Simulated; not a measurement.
A run of the program is set up as follows.

input.yaml

```yaml
crystal:
  lattice:
    - [0.0, 2.995, 2.995]
    - [2.995, 0.0, 2.995]
    - [2.995, 2.995, 0.0]
  atoms:
    - { symbol: Bi, position: [0.0, 0.0, 0.0] }
    - { symbol: Se, position: [0.5, 0.5, 0.5] }
hamiltonian:
  xc: blyp
  pseudopotentials: { kind: nc, accuracy: standard }
  dispersion: d3bjatm
kpoints:
  mp_grid: { grid: [8, 8, 8] }
scf:
  occupations: { method: methfessel_paxton, width: 0.1 }
  n_extra_bands: 6
output:
  forces: true
  stress: true
  eigenvalues: true
  dos: { projected: true, de: 0.05, nscf_kmesh: { grid: [12, 12, 12] } }
```

Potentials or basis: PseudoDojo standard (PBE files).

Command:

```sh
$ dft run input.yaml --threads 1 --pin off --max-ram 2560MiB --backend cpu --events-out ev --progress --plain --runs-dir out
```

Question: Estimate the band gap on the k mesh.

Answer: None (metal or under the smearing width).

Question: Estimate the pressure.

Answer: 4.1 GPa.

Question: Predict the density of states at the Fermi level.

Answer: 1.64 states/eV per cell.

States per cell in windows of 0.5 eV (zero at the Fermi level; states under -8 eV left out):
| from (eV) | total | Se 4p | Bi 6p | Bi 6s | Se 4s |
| --- | --- | --- | --- | --- | --- |
| -8.0 | 0.00 | 0.00 | 0.00 | 0.00 | 0.00 |
| -7.5 | 0.00 | 0.00 | 0.00 | 0.00 | 0.00 |
| -7.0 | 0.00 | 0.00 | 0.00 | 0.00 | 0.00 |
| -6.5 | 0.13 | 0.07 | 0.06 | 0.00 | 0.00 |
| -6.0 | 0.32 | 0.17 | 0.14 | 0.00 | 0.00 |
| -5.5 | 0.47 | 0.26 | 0.19 | 0.01 | 0.00 |
| -5.0 | 0.74 | 0.44 | 0.27 | 0.01 | 0.01 |
| -4.5 | 0.87 | 0.55 | 0.29 | 0.01 | 0.01 |
| -4.0 | 0.88 | 0.59 | 0.25 | 0.02 | 0.01 |
| -3.5 | 0.91 | 0.66 | 0.21 | 0.03 | 0.01 |
| -3.0 | 0.78 | 0.60 | 0.12 | 0.04 | 0.01 |
| -2.5 | 0.85 | 0.64 | 0.10 | 0.09 | 0.01 |
| -2.0 | 0.05 | 0.04 | 0.01 | 0.01 | 0.00 |
| -1.5 | 0.00 | 0.00 | 0.00 | 0.00 | 0.00 |
| -1.0 | 0.12 | 0.01 | 0.08 | 0.00 | 0.02 |
| -0.5 | 0.59 | 0.06 | 0.45 | 0.01 | 0.05 |
| 0.0 | 0.73 | 0.10 | 0.57 | 0.01 | 0.04 |
| 0.5 | 0.60 | 0.13 | 0.43 | 0.01 | 0.02 |
| 1.0 | 0.56 | 0.15 | 0.38 | 0.01 | 0.01 |
| 1.5 | 0.59 | 0.17 | 0.37 | 0.01 | 0.01 |
| 2.0 | 0.68 | 0.21 | 0.42 | 0.01 | 0.01 |
| 2.5 | 0.94 | 0.29 | 0.52 | 0.00 | 0.00 |
| 3.0 | 0.67 | 0.22 | 0.33 | 0.00 | 0.00 |
| 3.5 | 0.47 | 0.16 | 0.22 | 0.00 | 0.00 |
| 4.0 | 0.38 | 0.09 | 0.11 | 0.00 | 0.00 |
| 4.5 | 0.35 | 0.04 | 0.05 | 0.00 | 0.00 |
| 5.0 | 0.39 | 0.01 | 0.02 | 0.00 | 0.00 |
| 5.5 | 0.38 | 0.01 | 0.01 | 0.00 | 0.00 |
| 6.0 | 0.44 | 0.00 | 0.01 | 0.00 | 0.00 |
| 6.5 | 0.39 | 0.00 | 0.00 | 0.00 | 0.00 |
| 7.0 | 0.42 | 0.00 | 0.00 | 0.00 | 0.00 |
| 7.5 | 0.51 | 0.00 | 0.00 | 0.00 | 0.00 |

Caveat: the potentials were made for another functional, which shifts forces and pressure; spin-orbit coupling is left out, which moves the levels of the heavy elements; pairwise dispersion overbinds metals, which lowers pressure and volume.

Time and hardware: the run behind this (2 atoms in its input) took 12 s on one thread of Intel Xeon Platinum 8581C (Emerald Rapids), with a peak memory of 0.49 GiB. The host was shared with other jobs. The program was a development build.
